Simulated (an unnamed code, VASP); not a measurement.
One calculation of TiO, two programs

```
CELL_PARAMETERS angstrom
3.03100 0.00000 0.00000
-1.51550 2.62492 0.00000
0.00000 0.00000 3.23770
ATOMIC_POSITIONS crystal
Ti 0.66667 0.33333 0.00000
O 0.00000 0.00000 0.50000
```

Alike in both runs: task band structure; functional r2SCAN; k mesh 10 × 10 × 8; occupations fermi-dirac, width 0.05 eV; no spin polarisation.

|  | VASP | unnamed code |
| --- | --- | --- |
| version | VASP 6.6.1 | unnamed code |
| potentials or method | VASP PAW PBE potentials, release 64 (Ti_sv, O) | unnamed-code PAW |
| plane-wave cutoff (eV) | 520 | 500 |
| valence electrons in the cell | 18 | 18 |

|  | VASP | unnamed code | unnamed code less VASP |
| --- | --- | --- | --- |
| gap on the k mesh at the Fermi level (eV) | 0.17 | 0.17 | +0.002 |
| least direct gap on the mesh (eV) | 0.17 | 0.17 | +0.002 |
| gap along the band path (eV) | 0.17 | 0.17 | +0.002 |

The functional is the same, so the differences come from potentials, cutoffs and numerics.

Caveats: the PAW data sets come from PBE, with cores solved anew for the run's functional, which leaves a small shift of forces and pressure (unnamed code). r2SCAN opens gaps a little over a GGA but as a rule still falls short of measured ones.

Time and hardware:

- unnamed code: 10 s of wall time on 2 threads of an Intel Xeon at 2.5 GHz (Skylake/Cascade Lake), started by `dft run input.yaml --threads 2 --pin off --max-ram 5632MiB --backend cpu --events-out ev --progress --plain --runs-dir out`.

Each time is that of a single run on a host shared with other jobs, which can slow it. A run may also have computed things that aren't shown. The unnamed code was a development build.
